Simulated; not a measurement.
The calculation used an electronic-structure code, DFT PBE, scalar-relativistic, plane waves, PAW. All cells share a 420 eV cutoff and Γ-centred k meshes spaced at most about 0.3 Å⁻¹ (about 0.25 or finer for metals, 2π included). No spin polarisation.

All energies are static (0 K, no zero-point motion).

Two forms of Cd3P2 were relaxed alike.

A.

```cif
data_structure
_symmetry_space_group_name_H-M 'P4_2/nmc:1'
_symmetry_Int_Tables_number 137
_cell_length_a 8.8616
_cell_length_b 8.8616
_cell_length_c 12.4569
_cell_angle_alpha 90.000
_cell_angle_beta 90.000
_cell_angle_gamma 90.000
_cell_volume 978.21
loop_
_atom_site_label
_atom_site_type_symbol
_atom_site_symmetry_multiplicity
_atom_site_Wyckoff_symbol
_atom_site_fract_x
_atom_site_fract_y
_atom_site_fract_z
_atom_site_occupancy
Cd1 Cd 8 g 0.71007 0.00000 0.88357 1
Cd2 Cd 8 g 0.75645 0.00000 0.15083 1
Cd3 Cd 8 g 0.50000 0.28591 0.10140 1
P1 P 4 d 0.00000 0.50000 0.25831 1
P2 P 4 c 0.00000 0.00000 0.25736 1
P3 P 8 f 0.25743 0.74257 0.50000 1
```

B.

```cif
data_structure
_symmetry_space_group_name_H-M 'P-3m1'
_symmetry_Int_Tables_number 164
_cell_length_a 4.2596
_cell_length_b 4.2596
_cell_length_c 6.9913
_cell_angle_alpha 90.000
_cell_angle_beta 90.000
_cell_angle_gamma 120.000
_cell_volume 109.86
loop_
_atom_site_label
_atom_site_type_symbol
_atom_site_symmetry_multiplicity
_atom_site_Wyckoff_symbol
_atom_site_fract_x
_atom_site_fract_y
_atom_site_fract_z
_atom_site_occupancy
Cd1 Cd 1 a 0.00000 0.00000 0.00000 1
Cd2 Cd 2 d 0.33333 0.66667 0.63447 1
P1 P 2 d 0.33333 0.66667 0.22633 1
```

**Question.** Which form is favoured at zero pressure, and by what margin per atom?

**Answer.** A is lower, by 95 meV/atom. A has space group P4_2/nmc (No. 137), 24.5 Å³/atom and no gap on its mesh; B has the anti-La2O3 (A sesquioxide) type, space group P-3m1 (No. 164), 22.0 Å³/atom and no gap. Counting P atoms around Cd (those within 1.25 times the shortest such distance or 1.15 times the sum of covalent radii; a plus sign parts nearer from farther groups; a slash parts the counts of unlike sites), A has Cd 2+2/3+1 and B has Cd 4/6. The lower one is the more open, so pressure narrows the difference. Origin: A, reached from a Materials Project cell; B, invented.

The zero gap of P4_2/nmc may come from the functional, which often closes small gaps. Cells relaxed within their symmetry can be saddle points.
